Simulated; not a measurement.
# AgO: levels with and without spin–orbit coupling

```
Ag O
1.0
     0.00000    2.40800    2.40800
     2.40800    0.00000    2.40800
     2.40800    2.40800    0.00000
Ag O
1 1
Direct
  0.00000 0.00000 0.00000
  0.75000 0.75000 0.75000
```

Atoms are numbered in the order listed.

The geometry is COD entry 7109246, unchecked; take it as a test cell.

Methods: DFT, PBE, all-electron LAPW, scalar-relativistic; DFT, PBE, all-electron LAPW, Dirac equation with spin-orbit coupling.

Numerical set-up: a Γ-centred 10×10×10 k mesh, Fermi–Dirac smearing of 0.02 eV, basis error target 0.5 meV/atom, no spin polarisation.

Levels between -6 and 4 eV, each run counted from its own valence-band top where it has a gap, else its Fermi level. Scalar levels are listed once for both spins; with the coupling every spinor state is counted. Levels near the edges of the range can cross them.

Question: At Γ (0.000, 0.000, 0.000) the scalar-relativistic levels are -3.26 (×2), 0.29, 0.91 (×3). What are they with spin–orbit coupling?

Answer: -5.98 (×2), -3.29 (×4), 0.27 (×2), 0.85 (×4), 1.00 (×2).

Question: At K (-0.375, 0.000, 0.375) the scalar-relativistic levels are -5.97, -4.97, -4.42, -3.54, -3.09, -2.54, -1.37, -0.82. What are they with spin–orbit coupling?

Answer: -5.97, -5.04, -4.96, -4.49, -4.43, -3.74, -3.51, -3.25, -2.98, -2.55 (×2), -1.54, -1.27, -0.88, -0.77.

Question: At L (0.000, 0.000, 0.500) the scalar-relativistic levels are -5.63 (×2), -5.31, -3.06 (×2), -2.83, -0.04 (×2). What are they with spin–orbit coupling?

Answer: -5.77 (×2), -5.56 (×2), -5.33 (×2), -3.35 (×2), -2.99 (×2), -2.71 (×2), -0.14 (×2), 0.03 (×2).

Timing: of two timed runs behind this (inputs of 2 atoms), the shorter needed 25 s of wall time and the longer 1.7 min, on one thread (processor not recorded). The program was a development build.
